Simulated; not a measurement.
# NiI2 (R-3m): notebook

One crystal, NiI2, is run at these levels: PBEsol, PBEsol+U; tasks: projected density of states.

Everything below comes from runs of the program. Logs are shortened: lines on timing, memory, paths and dates and some standing lists are left out, and cuts for length are marked.

## (1) The structure

The structure is trigonal, space group R-3m (No. 166). The conventional cell has a = 3.892 Å, b = 3.892 Å, c = 19.634 Å, α = 90.00°, β = 90.00°, γ = 120.00°. Around I (site symmetry 3m) lie 3 Ni at 2.78 Å. Ni (site symmetry -3m) is surrounded by 6 I at 2.78 Å.

## (2) Projected density of states, PBEsol, collinear spin, ferromagnetic start

input.yaml reads:

```yaml
crystal:
  lattice:
    - [1.946, 1.1235236238, 6.5446666667]
    - [-1.946, 1.1235236238, 6.5446666667]
    - [0.0, -2.2470472477, 6.5446666667]
  atoms:
    - { symbol: I, position: [0.75, 0.75, 0.75] }
    - { symbol: I, position: [0.25, 0.25, 0.25] }
    - { symbol: Ni, position: [0.0, 0.0, 0.0], spin: 1.0 }
hamiltonian:
  xc: pbesol
  pseudopotentials: { kind: paw }
magnetization:
  spin_polarized: true
kpoints:
  mp_grid: { grid: [8, 8, 8] }
scf:
  occupations: { method: fermi_dirac, width: 0.05 }
  n_extra_bands: 7
output:
  forces: true
  stress: true
  eigenvalues: true
  dos: { projected: true, de: 0.05, nscf_kmesh: { grid: [12, 12, 12] } }
```

Potentials or basis: built-in PAW.

The run is started by

```sh
$ dft run input.yaml --threads 2 --pin off --max-ram 5632MiB --backend cpu --events-out ev --progress --plain --runs-dir out
```

The log of the run:

```text
Warning: RAYON_NUM_THREADS=2 ignored (pool sized by the plan → 2); use --threads N
basis.fft_grid_basis auto: the FFT boxes are laid along the combinations [[1, 0, -1], [0, 1, -1], [0, 0, 1]] of the cell's own vectors, 3.892, 3.892 and 6.920 Å long. The dense box has 27×27×48 points. Along the cell's own vectors, as sized, it would have 48×48×48, 3.16 times as many. Of the 12 symmetry operations that the crystal satisfies within crystal.symmetry.tolerance (time reversal apart; of a slab, those that keep its plane) the dense box along the cell's own vectors carries 12, and the one as laid loses 8 of those. basis.fft_grid_basis: typed keeps the cell's own vectors: state it where this run's energies or levels are differenced outside the engine with another run's, or held beside a run that keeps those vectors.
scf.n_extra_bands = 7 over 26 filled bands (N_el = 52.0): the run solves 33 bands
Engine: dft, aarch64-unknown-linux-gnu
Pseudopotentials: kind: paw
Pseudopotential: I, paw, valence charge 17, recommended cutoff 420 eV (normal), I.paw
Pseudopotential: Ni, paw, valence charge 18, recommended cutoff 420 eV (normal), Ni.paw
Functional definition: PBEsol
  exchange = pbesol_x
  correlation = pbesol_c
Crystal: 3 atoms, lattice volume = 85.855 Å³
Basis set: ecut = 420 eV, 1713 PW (Γ), FFT grids on a1−a3, a2−a3, a3, exchange–correlation on 54×54×96 points (8 copies of the dense FFT grid, shifted against one another)
Bands: 33, of which v1, the nominal top of the filled ones, is band 26 counted from 1 (25 counted from 0)
Symmetry: 12 space group operations
Space group: R-3m (ITA 166), of the structure as read, at distance tolerance 4.4e-5 Å
Magnetic group: BNS 166.97 (UNI 1327), of the structure as read, at distance tolerance 4.4e-5 Å
k-points: 65 of 512
Non-local potential: I, projectors of the file, l = 0: 2, l = 1: 2, l = 2: 2, l = 3: 2
Non-local potential: Ni, projectors of the file, l = 0: 3, l = 1: 2, l = 2: 3, l = 3: 1
PAW form: soft (Blöchl's): semilocal exchange-correlation on the pseudo side does not see the compensation charge
PAW frozen core: I, regenerated for the run's functional, and the local potential with it (the file was generated under x = pbe(κ = 0.804, μ = 0.2195149727645171), c = pbe(β = 0.06672455060314922))
PAW frozen core: Ni, regenerated for the run's functional, and the local potential with it (the file was generated under x = pbe(κ = 0.804, μ = 0.2195149727645171), c = pbe(β = 0.06672455060314922))
PAW one-centre angular grid: I, 590 points (default); XC on 64 Gauss nodes
PAW one-centre angular grid: Ni, 590 points (default); XC on 64 Gauss nodes
Initial density: superposition of atomic densities (chi_scale 0.1, normalization cell, long waves kept (reshape's long-wave potential 0.11 eV rms))
Starting moments: Σ|m| = 1 μB on 1 of 3 sites
Initial wavefunctions: pseudopotential atomic-orbital guess
Functional: x = pbesol(κ = 0.804, μ = 0.12345679012345678), c = pbesol(β = 0.046)
SCF iter   1: F=—  HF=-20668.985364 eV  |F-HF|=—  |Δ(HF+E_count)|=         —  Δρ=1.13e-1 (↑3.50e-2 ↓1.13e-1)  dr2=2.34e1  dr2_m=1.30e0  M=0.260 μB ∫|m|=0.261 μB  β_m=0.30  ethr=3.10e-3  ⟨swp⟩=7.7  Hψ=19487  notcnv=0  defer=5
Mixer restart at iter 1: flushing history
preconditioner: auto → Kerker (q_TF=auto, 2.510 Å⁻¹)  [metal: Δε(μ)=0.017 eV  Ē_g=9.308 eV  σ=0.050 eV  W_gap=0.09  n_scr=28 (ndim 8)  ℏωp=19.6 eV  f_vac=0.045  D(μ)=3.96/eV (n_scr^D=30)]
spin=Collinear: Kerker preconditioning applied to the charge; magnetization (m = ρ↑ − ρ↓) channel mixes plain (no charge-response kernel on spin).
SCF iter   2: F=—  HF=-20670.089662 eV  |F-HF|=—  |Δ(HF+E_count)|=    1.10e0  Δρ=2.50e-2 (↑1.58e-2 ↓2.50e-2)  dr2=3.87e0  dr2_m=5.63e-2  M=1.056 μB ∫|m|=1.059 μB  β_m=0.32  ethr=3.10e-3  ⟨swp⟩=3.7  Hψ=10284  notcnv=0  defer=166
SCF iter   3: F=—  HF=-20669.897926 eV  |F-HF|=—  |Δ(HF+E_count)|=   1.92e-1  Δρ=2.01e-2 (↑1.41e-2 ↓2.01e-2)  dr2=3.13e0  dr2_m=2.13e-2  M=1.058 μB ∫|m|=1.065 μB  β_m=0.46  ethr=3.10e-3  ⟨swp⟩=2.5  Hψ=6054  notcnv=0  defer=166
SCF iter   4: F=—  HF=-20669.398846 eV  |F-HF|=—  |Δ(HF+E_count)|=   4.99e-1  Δρ=3.58e-2 (↑9.10e-3 ↓3.58e-2)  dr2=5.53e-1  dr2_m=3.46e-1  M=1.737 μB ∫|m|=1.762 μB  β_m=0.35  ethr=3.10e-3  ⟨swp⟩=3.6  Hψ=7215  notcnv=0  defer=165
SCF iter   5: F=—  HF=-20669.607874 eV  |F-HF|=—  |Δ(HF+E_count)|=   2.09e-1  Δρ=1.67e-2 (↑7.73e-3 ↓1.67e-2)  dr2=1.24e-1  dr2_m=1.09e-1  M=1.823 μB ∫|m|=1.858 μB  β_m=0.65  ethr=1.06e-3  ⟨swp⟩=2.3  Hψ=6822  notcnv=0  defer=168
SCF iter   6: F=—  HF=-20669.671962 eV  |F-HF|=—  |Δ(HF+E_count)|=         —  Δρ=7.16e-3 (↑2.22e-3 ↓7.16e-3)  dr2=2.93e-2  dr2_m=1.25e-2  M=1.926 μB ∫|m|=1.985 μB  β_m=0.65  ethr=2.39e-4  ⟨swp⟩=3.3  Hψ=8621  notcnv=0  defer=168
Mixer restart at iter 6: flushing history
SCF iter   7: F=—  HF=-20669.677017 eV  |F-HF|=—  |Δ(HF+E_count)|=   5.06e-3  Δρ=2.29e-3 (↑2.29e-3 ↓1.13e-3)  dr2=5.17e-3  dr2_m=1.62e-3  M=1.924 μB ∫|m|=1.983 μB  β_m=0.71  ethr=5.64e-5  ⟨swp⟩=2.0  Hψ=8919  notcnv=0  defer=168
SCF iter   8: F=—  HF=-20669.677823 eV  |F-HF|=—  |Δ(HF+E_count)|=   8.06e-4  Δρ=4.97e-3 (↑1.38e-3 ↓4.97e-3)  dr2=2.78e-2  dr2_m=2.94e-3  M=1.903 μB ∫|m|=1.962 μB  β_m=0.55  ethr=9.94e-6  ⟨swp⟩=2.0  Hψ=8412  notcnv=0  defer=168  recentre
SCF iter   9: F=—  HF=-20669.674884 eV  |F-HF|=—  |Δ(HF+E_count)|=   2.94e-3  Δρ=5.49e-4 (↑5.49e-4 ↓3.76e-4)  dr2=2.27e-3  dr2_m=3.16e-5  M=1.909 μB ∫|m|=1.968 μB  β_m=0.82  ethr=9.94e-6  ⟨swp⟩=2.0  Hψ=8412  notcnv=0  defer=168
SCF iter  10: F=—  HF=-20669.674746 eV  |F-HF|=—  |Δ(HF+E_count)|=   1.38e-4  Δρ=4.87e-4 (↑1.65e-4 ↓4.87e-4)  dr2=5.32e-4  dr2_m=3.81e-5  M=1.913 μB ∫|m|=1.972 μB  β_m=0.91  ethr=4.37e-6  ⟨swp⟩=2.0  Hψ=5910  notcnv=0  defer=168
SCF iter  11: F=—  HF=-20669.674777 eV  |F-HF|=—  |Δ(HF+E_count)|=   3.17e-5  Δρ=2.16e-4 (↑8.39e-5 ↓2.16e-4)  dr2=1.14e-4  dr2_m=5.23e-6  M=1.913 μB ∫|m|=1.972 μB  β_m=0.96  ethr=1.02e-6  ⟨swp⟩=2.0  Hψ=5532  notcnv=0  defer=168
SCF iter  12: F=—  HF=-20669.674798 eV  |F-HF|=—  |Δ(HF+E_count)|=   2.07e-5  Δρ=1.08e-4 (↑1.85e-5 ↓1.08e-4)  dr2=1.10e-5  dr2_m=2.67e-6  M=1.913 μB ∫|m|=1.972 μB  β_m=0.89  ethr=2.19e-7  ⟨swp⟩=2.0  Hψ=5509  notcnv=0  defer=168
SCF iter  13: F=—  HF=-20669.674800 eV  |F-HF|=—  |Δ(HF+E_count)|=   1.73e-6  Δρ=3.53e-5 (↑6.80e-6 ↓3.53e-5)  dr2=1.08e-6  dr2_m=2.80e-7  M=1.913 μB ∫|m|=1.972 μB  β_m=0.94  ethr=2.12e-8  ⟨swp⟩=2.3  Hψ=5628  notcnv=0  defer=168
SCF iter  14: F=—  HF=-20669.674800 eV  |F-HF|=—  |Δ(HF+E_count)|=   3.27e-7  Δρ=4.08e-6 (↑3.68e-6 ↓4.08e-6)  dr2=2.70e-8  dr2_m=7.75e-9  M=1.913 μB ∫|m|=1.972 μB  β_m=0.97  ethr=2.08e-9  ⟨swp⟩=2.0  Hψ=5558  notcnv=0  defer=168
SCF iter  15: F=—  HF=-20669.674800 eV  |F-HF|=—  |Δ(HF+E_count)|=   3.78e-8  Δρ=1.08e-5 (↑1.53e-6 ↓1.08e-5)  dr2=1.02e-7  dr2_m=2.77e-8  M=1.913 μB ∫|m|=1.972 μB  β_m=0.99  ethr=5.20e-11  ⟨swp⟩=2.0  Hψ=5844  notcnv=0  defer=168
SCF iter  16: F=-20669.674800 eV  HF=-20669.674800 eV  |F-HF|=4.41e-9  |Δ(HF+E_count)|=   4.83e-9  Δρ=2.22e-6 (↑6.83e-7 ↓2.22e-6)  dr2=6.89e-9  dr2_m=5.38e-10  M=1.913 μB ∫|m|=1.972 μB  ethr=5.20e-11  ⟨swp⟩=11.3  Hψ=19729  notcnv=0
SCF 1 converged in 16 iterations: F = -20669.674800 eV  dr2 = 6.89e-9
NSCF: frozen V_eff on 189 k-points
SCF converged after 16 iterations
Magnetization: 1.9133 μB (26.9567 up, 25.0433 down)
Absolute magnetization: 1.9731 μB (∫|ρ↑−ρ↓|, with the PAW one-centre terms)
Spin contamination: 0.0071 ħ² per cell (⟨S²⟩ above its minimum at these occupations)
Per-site moments (μB) at R_I (Å): [(0.21923555500501368, 1.1465914209511607), (0.21923555500501377, 1.1465914209511603), (1.2380745402386188, 1.1465914209511603)]
Free energy (F): -20669.674800 eV
Harris-Foulkes:  -20669.674800 eV  (|F-HF|=4.41e-9)
Internal energy: -20669.666070 eV  (E = F + TS)
E sigma→0 (E₀):  -20669.670435 eV
Entropy (-TS):   -0.008730 eV (-2.910 meV/atom)
Fermi energy:    8.373033 eV
--- Per-component energies (eV) ---
  E_band       = -1148.795375
  E_kinetic    = 657.044896
  E_local      = -9020.258222  (includes V_loc(G=0)·N_el)
  E_nonlocal   = 467.317429
  E_hartree    = 4238.111437
  E_xc         = -335.336874
  E_vxc        = -361.595907  (∫ρ·V_xc dr)
  E_paw        = -11073.892757  (= ΣΔE_a)
  E_vpaw       = -1367.533434  (= ΣTr[D̂ρ^β])
  E_aug_tail   = 0.000515  (compensation charges beyond the density's cutoff)
  E_ewald      = -5603.674067
  E_core_change = 1.021573  (= ΣΔE_core)
  E_smearing   = -0.008730  (= −TS)
  E_closure    = -0.000000  (closes the sum)
  Σ components = -20669.674800   (vs F -20669.674800, Δ=0.00e0)
--- Forces (eV/Å), atoms counted from 1 ---
  atom   1  I      0.00000000     0.00000000    -1.02615893
  atom   2  I      0.00000000    -0.00000000     1.02615893
  atom   3  Ni     0.00000000     0.00000000     0.00000000
  max |Σ_I F_I| component: 2.22e-16 eV/Å
--- Stress (GPa, compression-positive) ---
       -2.655651       0.000000       0.000000
        0.000000      -2.655651       0.000000
        0.000000       0.000000      -5.054263
  P = ⅓ Tr σ = -3.4552 GPa (-34.552 kbar)
--- Band table (eV; the first three rows and the last of 130) ---
  k-point 0 ↑: bands = ["-95.2426", "-55.8673", "-55.7369", "-55.7369", "-36.6107", "-36.6107", "-36.6107", "-36.6107", "-36.6031", "-36.6031", "-36.6018", "-36.6018", "-36.6017", "-36.6010", "-5.3986", "-4.4127", "2.9246", "4.9809", "4.9809", "6.2861", "6.2861", "6.4294", "7.5034", "7.6868", "7.6868", "8.2817", "8.2817", "11.6899", "12.7330", "14.6933", "14.6933", "16.4616", "16.8980"]
  k-point 1 ↑: bands = ["-95.2426", "-55.8673", "-55.7370", "-55.7369", "-36.6107", "-36.6107", "-36.6104", "-36.6104", "-36.6032", "-36.6031", "-36.6019", "-36.6019", "-36.6015", "-36.6009", "-5.2784", "-4.3542", "3.1014", "4.8670", "4.9802", "6.0538", "6.2417", "6.3746", "7.0364", "7.2445", "7.5690", "7.9239", "8.1410", "12.3852", "13.3708", "14.2294", "15.1038", "15.9352", "16.7991"]
  k-point 2 ↑: bands = ["-95.2426", "-55.8673", "-55.7371", "-55.7370", "-36.6107", "-36.6106", "-36.6096", "-36.6096", "-36.6032", "-36.6030", "-36.6024", "-36.6021", "-36.6010", "-36.6005", "-4.9516", "-4.2156", "3.5701", "4.5559", "4.9146", "4.9645", "6.1726", "6.1869", "6.3282", "6.7812", "7.2157", "7.7641", "7.9340", "12.2984", "13.7134", "14.9334", "15.3562", "15.8428", "16.2335"]
  k-point 64 ↓: bands = ["-93.7282", "-54.3344", "-54.2864", "-54.2864", "-36.5632", "-36.5632", "-36.5631", "-36.5631", "-36.5557", "-36.5557", "-36.5555", "-36.5555", "-36.5532", "-36.5531", "-4.8954", "-4.5828", "4.3857", "5.5580", "6.1721", "6.1721", "7.1838", "7.1838", "7.2748", "7.7085", "7.7085", "9.3458", "9.3458", "13.1556", "13.3872", "15.1381", "15.1381", "16.2019", "16.9721"]
```

Run time: 39 s. Hardware: 2 threads of Arm Neoverse V1, shared host; peak memory 0.67 GiB.

Results:

- Free energy: -20669.6748 eV
- Pressure: -3.5 GPa
- Largest force: 1.026 eV/Å
- Band gap on the k mesh: none (metal or under the smearing width)
- Net moment: 1.91 μB per cell
- Absolute moment: 1.97 μB per cell
- Site moments: I +0.22; Ni +1.24 μB
- Density of states at the Fermi level: 0.59 states/eV per cell

Forces on the atoms (eV/Å):
```
I    0.000  0.000 -1.026
I    0.000  0.000  1.026
Ni   0.000  0.000  0.000
```

Levels at points of the mesh, in eV from the Fermi level:
Spin up:
| k point | band 24 | band 25 | band 26 | band 27 | band 28 | band 29 | band 30 | band 31 |
| --- | --- | --- | --- | --- | --- | --- | --- | --- |
| (0.00, 0.00, 0.00) | -0.69 | -0.69 | -0.09 | -0.09 | 3.32 | 4.36 | 6.32 | 6.32 |
| (0.00, 0.00, -0.50) | -1.88 | -1.74 | -1.06 | -0.58 | 3.18 | 4.47 | 6.43 | 6.59 |
| (0.00, -0.50, -0.50) | -1.87 | -1.77 | -0.18 | -0.16 | 1.99 | 4.28 | 5.02 | 6.24 |
| (-0.50, -0.50, -0.50) | -0.89 | -0.89 | 0.09 | 0.09 | 4.67 | 4.78 | 6.64 | 6.64 |
Spin down:
| k point | band 22 | band 23 | band 24 | band 25 | band 26 | band 27 | band 28 | band 29 |
| --- | --- | --- | --- | --- | --- | --- | --- | --- |
| (0.00, 0.00, 0.00) | -1.19 | -0.64 | -0.46 | -0.46 | 0.83 | 0.83 | 3.51 | 4.48 |
| (0.00, 0.00, -0.50) | -1.84 | -1.29 | -0.98 | -0.96 | 0.33 | 0.50 | 3.46 | 4.63 |
| (0.00, -0.50, -0.50) | -2.15 | -1.34 | -0.98 | -0.97 | 0.82 | 0.92 | 2.23 | 4.41 |
| (-0.50, -0.50, -0.50) | -1.19 | -1.10 | -0.66 | -0.66 | 0.97 | 0.97 | 4.78 | 5.01 |

States per cell in windows of 1 eV (zero at the Fermi level; states under -8 eV left out):
```csv
from (eV),up,down,I 5p up,I 5p down,Ni 3d up,Ni 3d down,Ni 4s up,Ni 4s down
-8.0,0.00,0.00,0.00,0.00,0.00,0.00,0.00,0.00
-7.0,0.00,0.00,0.00,0.00,0.00,0.00,0.00,0.00
-6.0,0.42,0.19,0.31,0.14,0.02,0.01,0.08,0.04
-5.0,1.37,1.38,1.08,1.12,0.14,0.05,0.11,0.16
-4.0,2.52,0.98,1.21,0.82,1.24,0.13,0.02,0.01
-3.0,2.18,2.66,0.96,1.85,1.15,0.74,0.02,0.02
-2.0,2.89,2.25,0.89,0.51,1.95,1.68,0.02,0.01
-1.0,1.62,1.58,1.16,0.40,0.44,1.15,0.00,0.01
0.0,0.00,1.96,0.00,0.75,0.00,1.16,0.00,0.01
1.0,0.00,0.00,0.00,0.00,0.00,0.00,0.00,0.00
2.0,0.20,0.12,0.05,0.03,0.00,0.00,0.11,0.06
3.0,0.60,0.56,0.15,0.14,0.00,0.01,0.31,0.29
4.0,0.56,0.52,0.05,0.08,0.00,0.00,0.11,0.16
5.0,1.09,1.05,0.02,0.03,0.01,0.01,0.04,0.04
6.0,1.61,1.55,0.03,0.03,0.00,0.01,0.02,0.02
7.0,1.19,1.28,0.02,0.03,0.00,0.01,0.02,0.02
```

Caveat: semilocal functionals often make such compounds metallic where correlation or magnetic order opens a gap, which also shifts bond lengths; the PAW data sets come from PBE, with cores solved anew for the run's functional, which leaves a small shift of forces and pressure; forces of over 1 eV/Å show positions far from the minimum, so gaps and moduli don't describe the material at rest; the density of states is complete only up to the lowest level of the last band computed. Spin-orbit coupling is left out, which matters for the levels of I.

## (3) Projected density of states, PBEsol+U, collinear spin, ferromagnetic start

input.yaml: that of step 2 with these lines changed.

```diff
@@ -12,2 +12,3 @@
   pseudopotentials: { kind: paw }
+  hubbard: { sites: [{ species: Ni, l: d, u_eff: 1.0 }] }
 magnetization:
```

Potentials or basis: built-in PAW.

The run is started by

```sh
$ dft run input.yaml --threads 2 --pin off --max-ram 5632MiB --backend cpu --events-out ev --progress --plain --runs-dir out
```

Wall time 39 s (2 threads of Arm Neoverse V1, shared host); peak memory 0.86 GiB.

Results (log left out):

* Free energy: -20669.3881 eV
* Pressure: -3.0 GPa
* Largest force: 0.975 eV/Å
* Band gap on the k mesh: 0.03 eV, indirect (least direct gap 0.44 eV)
* Net moment: 1.97 μB per cell
* Absolute moment: 2.03 μB per cell
* Site moments: I +0.22; Ni +1.29 μB

Forces in eV/Å, atoms in the order of the input:
```
I    0.000  0.000 -0.975
I    0.000  0.000  0.975
Ni   0.000  0.000  0.000
```

Stress tensor (GPa, compression positive):
```
-2.23  0.00  0.00
 0.00 -2.23  0.00
 0.00  0.00 -4.59
```

Levels at points of the mesh, in eV from the valence-band top:
Spin up:
```tsv
k point	band 23	band 24	band 25	band 26	band 27	band 28	band 29	band 30	band 31	band 32
(0.00, 0.00, 0.00)	-0.82	-0.64	-0.64	-0.19	-0.19	3.34	4.39	6.34	6.34	8.11
(0.00, 0.00, -0.50)	-2.43	-2.26	-2.00	-1.31	-0.71	3.19	4.50	6.46	6.62	7.73
(0.00, -0.50, -0.50)	-2.42	-2.31	-2.29	-0.29	-0.29	2.00	4.32	5.04	6.26	6.50
(-0.50, -0.50, -0.50)	-2.27	-0.85	-0.85	0.00	0.00	4.70	4.79	6.65	6.65	7.64
```
Spin down:
| k point | band 21 | band 22 | band 23 | band 24 | band 25 | band 26 | band 27 | band 28 | band 29 | band 30 |
| --- | --- | --- | --- | --- | --- | --- | --- | --- | --- | --- |
| (0.00, 0.00, 0.00) | -1.57 | -1.57 | -0.59 | -0.41 | -0.41 | 0.90 | 0.90 | 3.54 | 4.51 | 6.48 |
| (0.00, 0.00, -0.50) | -2.43 | -1.80 | -1.71 | -1.45 | -1.44 | 0.42 | 0.58 | 3.47 | 4.67 | 6.63 |
| (0.00, -0.50, -0.50) | -2.26 | -2.10 | -1.68 | -1.44 | -1.42 | 0.90 | 1.00 | 2.25 | 4.44 | 5.27 |
| (-0.50, -0.50, -0.50) | -1.55 | -1.54 | -1.54 | -0.62 | -0.62 | 1.04 | 1.04 | 4.81 | 5.03 | 6.78 |

States per cell in windows of 0.5 eV (zero at the valence-band top; states under -8 eV left out):
| from (eV) | up | down | I 5p up | I 5p down | Ni 3d up | Ni 3d down | Ni 4s up | Ni 4s down |
| --- | --- | --- | --- | --- | --- | --- | --- | --- |
| -8.0 | 0.00 | 0.00 | 0.00 | 0.00 | 0.00 | 0.00 | 0.00 | 0.00 |
| -7.5 | 0.00 | 0.00 | 0.00 | 0.00 | 0.00 | 0.00 | 0.00 | 0.00 |
| -7.0 | 0.00 | 0.00 | 0.00 | 0.00 | 0.00 | 0.00 | 0.00 | 0.00 |
| -6.5 | 0.00 | 0.00 | 0.00 | 0.00 | 0.00 | 0.00 | 0.00 | 0.00 |
| -6.0 | 0.00 | 0.00 | 0.00 | 0.00 | 0.00 | 0.00 | 0.00 | 0.00 |
| -5.5 | 0.30 | 0.10 | 0.22 | 0.08 | 0.02 | 0.01 | 0.06 | 0.02 |
| -5.0 | 0.78 | 0.57 | 0.57 | 0.41 | 0.08 | 0.03 | 0.10 | 0.11 |
| -4.5 | 0.84 | 0.78 | 0.56 | 0.66 | 0.23 | 0.04 | 0.02 | 0.06 |
| -4.0 | 1.77 | 0.39 | 0.59 | 0.33 | 1.15 | 0.04 | 0.01 | 0.01 |
| -3.5 | 0.78 | 0.60 | 0.40 | 0.47 | 0.35 | 0.10 | 0.01 | 0.01 |
| -3.0 | 1.30 | 0.87 | 0.43 | 0.61 | 0.84 | 0.23 | 0.01 | 0.01 |
| -2.5 | 2.05 | 1.80 | 0.52 | 1.10 | 1.48 | 0.66 | 0.02 | 0.01 |
| -2.0 | 0.77 | 1.75 | 0.45 | 0.50 | 0.30 | 1.21 | 0.00 | 0.01 |
| -1.5 | 0.83 | 1.64 | 0.61 | 0.36 | 0.20 | 1.25 | 0.00 | 0.01 |
| -1.0 | 0.93 | 0.48 | 0.74 | 0.33 | 0.18 | 0.14 | 0.00 | 0.00 |
| -0.5 | 0.64 | 0.02 | 0.53 | 0.02 | 0.11 | 0.00 | 0.00 | 0.00 |
| 0.0 | 0.00 | 0.65 | 0.00 | 0.18 | 0.00 | 0.45 | 0.00 | 0.00 |
| 0.5 | 0.00 | 1.33 | 0.00 | 0.54 | 0.00 | 0.76 | 0.00 | 0.00 |
| 1.0 | 0.00 | 0.02 | 0.00 | 0.01 | 0.00 | 0.01 | 0.00 | 0.00 |
| 1.5 | 0.00 | 0.00 | 0.00 | 0.00 | 0.00 | 0.00 | 0.00 | 0.00 |
| 2.0 | 0.04 | 0.01 | 0.01 | 0.00 | 0.00 | 0.00 | 0.02 | 0.00 |
| 2.5 | 0.12 | 0.08 | 0.03 | 0.02 | 0.00 | 0.00 | 0.07 | 0.04 |
| 3.0 | 0.28 | 0.19 | 0.07 | 0.04 | 0.00 | 0.00 | 0.15 | 0.10 |
| 3.5 | 0.31 | 0.32 | 0.08 | 0.08 | 0.00 | 0.00 | 0.16 | 0.17 |
| 4.0 | 0.21 | 0.27 | 0.05 | 0.07 | 0.00 | 0.00 | 0.10 | 0.13 |
| 4.5 | 0.28 | 0.22 | 0.02 | 0.03 | 0.00 | 0.00 | 0.03 | 0.06 |
| 5.0 | 0.56 | 0.51 | 0.01 | 0.02 | 0.00 | 0.00 | 0.02 | 0.03 |
| 5.5 | 0.51 | 0.53 | 0.01 | 0.01 | 0.00 | 0.00 | 0.02 | 0.02 |
| 6.0 | 0.86 | 0.70 | 0.02 | 0.01 | 0.00 | 0.00 | 0.01 | 0.01 |
| 6.5 | 0.70 | 0.80 | 0.01 | 0.02 | 0.00 | 0.00 | 0.01 | 0.01 |
| 7.0 | 0.83 | 0.81 | 0.02 | 0.02 | 0.00 | 0.00 | 0.01 | 0.01 |
| 7.5 | 0.43 | 0.56 | 0.01 | 0.01 | 0.00 | 0.00 | 0.01 | 0.01 |

Eigenvalues of the final occupation matrices:
```csv
site,spin,trace,eigenvalues
site 1,1,4.97,0.99 0.99 0.99 0.99 0.99
site 1,2,3.71,0.38 0.38 0.98 0.98 0.98
```

Caveat: the magnetic or orbital state may not be the lowest; spin-orbit coupling is left out, which moves the levels of the heavy elements; the PAW data sets come from PBE, with cores solved anew for the run's functional, which leaves a small shift of forces and pressure; the density of states is complete only up to the lowest level of the last band computed.

[end of part 1 of 3]
